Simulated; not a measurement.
Starting structure of a cell relaxation (symmetry kept):

```yaml
crystal:
  lattice:
    - [-1.95348, 1.95348, 5.32570]
    - [1.95348, -1.95348, 5.32570]
    - [1.95348, 1.95348, -5.32570]
  atoms:
    - { symbol: Y, position: [0.99764, 0.99764, 0.00000] }
    - { symbol: Mn, position: [0.75406, 0.25405, 0.50000] }
    - { symbol: Mn, position: [0.25405, 0.75406, 0.50000] }
    - { symbol: Si, position: [0.37769, 0.37769, 0.00000] }
    - { symbol: Ge, position: [0.61657, 0.61657, 0.00000] }
```

Method: DFT PBE, scalar-relativistic, plane waves, PAW.

Cutoff 420 eV; k points 12×12×12 on the computed 5-atom cell (Γ-centred); Gaussian smearing, width 0.10 eV; collinear spin from starting moments 0 2.11 2.11 0 0 μB.

Q: What does it relax to?

A: The volume drops by 0.05 Å³/atom to 16.21 Å³/atom, and the energy falls by 0.4 meV/atom. The cell ends with a moment of 3.78 μB (only this magnetic start was tried). Final structure:
```cif
data_structure
_symmetry_space_group_name_H-M 'I4mm'
_symmetry_Int_Tables_number 107
_cell_length_a 3.9128
_cell_length_b 3.9128
_cell_length_c 10.5892
_cell_angle_alpha 90.000
_cell_angle_beta 90.000
_cell_angle_gamma 90.000
_cell_volume 162.12
loop_
_atom_site_label
_atom_site_type_symbol
_atom_site_symmetry_multiplicity
_atom_site_Wyckoff_symbol
_atom_site_fract_x
_atom_site_fract_y
_atom_site_fract_z
_atom_site_occupancy
Y1 Y 2 a 0.50000 0.50000 0.49703 1
Mn1 Mn 4 b 0.00000 0.50000 0.25398 1
Si1 Si 2 a 0.00000 0.00000 0.37761 1
Ge1 Ge 2 a 0.50000 0.50000 0.11741 1
```

Only parallel moments were tried here.